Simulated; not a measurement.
## Ti3In: the effect of functional

The system is Ti3In.

```
CELL_PARAMETERS angstrom
4.15623 0.00000 0.00000
0.00000 4.15623 0.00000
0.00000 0.00000 4.15623
ATOMIC_POSITIONS crystal
In 0.00000 0.00000 0.00000
Ti 0.50000 0.50000 0.00000
Ti 0.50000 0.00000 0.50000
Ti 0.00000 0.50000 0.50000
```

The cell comes from a database or a generator and needn't be the stable form of this composition.

Alike in all runs:

* Program: an electronic-structure code
* Task: band structure
* Potentials or basis: all-electron LAPW, scalar-relativistic
* Cutoff: 204 eV (chosen from the basis error)
* Basis error allowed: 0.002 eV/atom
* k mesh: 7 × 7 × 7
* Occupations: fermi-dirac, width 0.05 eV
* Spin: no spin polarisation

Task: One run gave: pressure -7.7 GPa. Which functional did it use?
A. r2SCAN
B. LDA
C. PBEsol

Result: B.

```tsv
functional	pressure (GPa)
PBEsol	-3.7
LDA	-7.7
r2SCAN	-0.1
```

Timing: 3 timed runs behind this (inputs of 4 atoms) needed 9.6 to 12 s of wall time each, on 2 threads of Arm Neoverse V2. The hosts were shared with other jobs. The program was a development build.
